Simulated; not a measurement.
The system is Zn.

```
CELL_PARAMETERS angstrom
-1.56904 1.56904 1.56904
1.56904 -1.56904 1.56904
1.56904 1.56904 -1.56904
ATOMIC_POSITIONS crystal
Zn 0.00000 0.00000 0.00000
```

This isn't the form of Zn at room conditions, which is hcp.

Base run:

```yaml
Program: an electronic-structure code
Functional: PBEsol
Potentials_or_basis: all-electron LAPW, scalar-relativistic
Cutoff: 253 eV
Density_cutoff: 1012 eV
Basis_error_allowed: 0.001 eV/atom
k_mesh: 12 × 12 × 12
Occupations: fermi-dirac, width 0.05 eV
Spin: no spin polarisation
```

Its results: pressure -5.2 GPa.

Question: After a change of settings the same cell gave: pressure -8.3 GPa. Which change was it?
A. functional from PBEsol to r2SCAN
B. potentials or basis from all-electron LAPW, scalar-relativistic to all-electron PAW datasets made for the crystal
C. potentials or basis from all-electron LAPW, scalar-relativistic to all-electron LAPW, inner shells corrected to Dirac's equation
D. functional from PBEsol to LDA

Answer: D.

LDA binds more tightly than PBEsol, so the same cell stands under less pressure.

Not every run made on this cell is shown here.

Time and hardware: 9 timed runs behind this took 2.1 to 6.9 s of wall time each (median 3.9 s), on one thread of various AMD EPYC, Arm Neoverse and Intel Xeon processors. Of these: LDA band structure, 2.1 s; PBEsol single point (2 runs), 4.6 to 6.9 s each. This isn't a like-for-like benchmark. The hosts were shared, and the program was a development build.
